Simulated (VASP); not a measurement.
# Find the fault: C, cohesive energy

C, Fd-3m (no. 227), 2 atoms in the cell. PBE; PAW potentials C (PBE set).

The run ends normally, but its results are wrong: cohesive energy 7.428 in place of 7.707 eV/atom.

The input:

INCAR.step1:
```
PREC = Accurate
ENCUT = 525
EDIFF = 1E-6
ISMEAR = 0
SIGMA = 0.002
LREAL = F
LASPH = T
ALGO = All
NELM = 300
LWAVE = F
LCHARG = F
GGA = PE
ISYM = 0
ISPIN = 2
MAGMOM = 2
ISEARCH = 1
LMAXMIX = 4
NBANDS = 8
```

INCAR.step2:
```
PREC = Accurate
ENCUT = 525
EDIFF = 1E-6
ISMEAR = 0
SIGMA = 0.05
LREAL = F
LASPH = T
ALGO = Normal
NELM = 120
LWAVE = F
LCHARG = F
GGA = PE
KPAR = 4
```

KPOINTS.step1:
```
Automatic mesh
0
Gamma
  1 1 1
  0 0 0
```

KPOINTS.step2:
```
Automatic mesh
0
Gamma
  11 11 11
  0 0 0
```

POSCAR.step1:
```
C
1.0
    3.5000000000      0.0000000000      0.0000000000
    0.0000000000      3.9000000000      0.0000000000
    0.0000000000      0.0000000000      4.3000000000
C
1
Direct
    0.5000000000      0.5000000000      0.5000000000
```

POSCAR.step2:
```
C
1.0
    2.5254865725      0.0000000000      0.0000000000
    1.2627432863      2.1871355287      0.0000000000
    1.2627432863      0.7290451762      2.0620511516
C
2
Direct
    0.7500000000      0.7500000000      0.7500000000
    0.5000000000      0.5000000000      0.5000000000
```

Commands (each step's output is kept before the next begins):
```
cat potpaw_PBE.64/C/POTCAR > POTCAR
cp INCAR.step1 INCAR
cp KPOINTS.step1 KPOINTS
cp POSCAR.step1 POSCAR
mpirun -np 4 vasp_gam > vasp.out
rm WAVECAR CHG
cp INCAR.step2 INCAR
cp KPOINTS.step2 KPOINTS
cp POSCAR.step2 POSCAR
mpirun -np 4 vasp_std > vasp.out
```

## Answer

Cause: box of the atom far too small. The atom overlaps its periodic images, so it isn't free.

Box of the free atom (Å): 3.5 becomes 12.

Changes that mend it:
```
(POSCAR.step1)
-    3.5000000000      0.0000000000      0.0000000000
-    0.0000000000      3.9000000000      0.0000000000
-    0.0000000000      0.0000000000      4.3000000000
+   12.0000000000      0.0000000000      0.0000000000
+    0.0000000000     12.4000000000      0.0000000000
+    0.0000000000      0.0000000000     12.8000000000
```

The working inputs serve as the yardstick here. Their own meshes and cutoffs needn't be converged.

Timing: 3 timed runs behind this (inputs of 2 atoms) needed 12 s to 38 min of wall time each, on 4 MPI ranks of AMD EPYC 9R14 (Zen 4). Among them: PBE relaxation, 38 min. The hosts were shared with other jobs.
